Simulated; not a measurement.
**LuAs: the effect of target pressure**

LuAs:

```
Lu As
1.0
     0.00000    2.83819    2.83819
     2.83819    0.00000    2.83819
     2.83819    2.83819    0.00000
Lu As
1 1
Direct
  0.50000 0.50000 0.50000
  0.00000 0.00000 0.00000
```

The cell is a database's computed one.

Alike in all runs:

```yaml
Program: an electronic-structure code
Task: relaxation of cell and atoms
Functional: PBEsol
Potentials_or_basis: all-electron LAPW, scalar-relativistic
Basis_error_allowed: 0.001 eV/atom
k_mesh: 8 × 8 × 8
Occupations: fermi-dirac, width 0.05 eV
Spin: no spin polarisation
```

Each run relaxes the cell or the atoms first.

Task: One run gave: relaxed volume 18.65 Å³/atom. Which target pressure did it use?
A. 5 GPa
B. 10 GPa
C. 20 GPa
D. 30 GPa
E. 0 GPa

Result: C.

```tsv
target pressure	relaxed volume (Å³/atom)
0 GPa	22.08
5 GPa	20.96
10 GPa	20.05
20 GPa	18.65
30 GPa	17.61
```

Caveats: the volume moved by over 15 % (some runs).

Cost: 5 timed runs behind this (PBEsol cell relaxation; inputs of 2 atoms) took 31 to 43 s of wall time each (median 37 s), on one thread of AMD EPYC 7R43 (Zen 3). The hosts were shared, and the program was a development build.
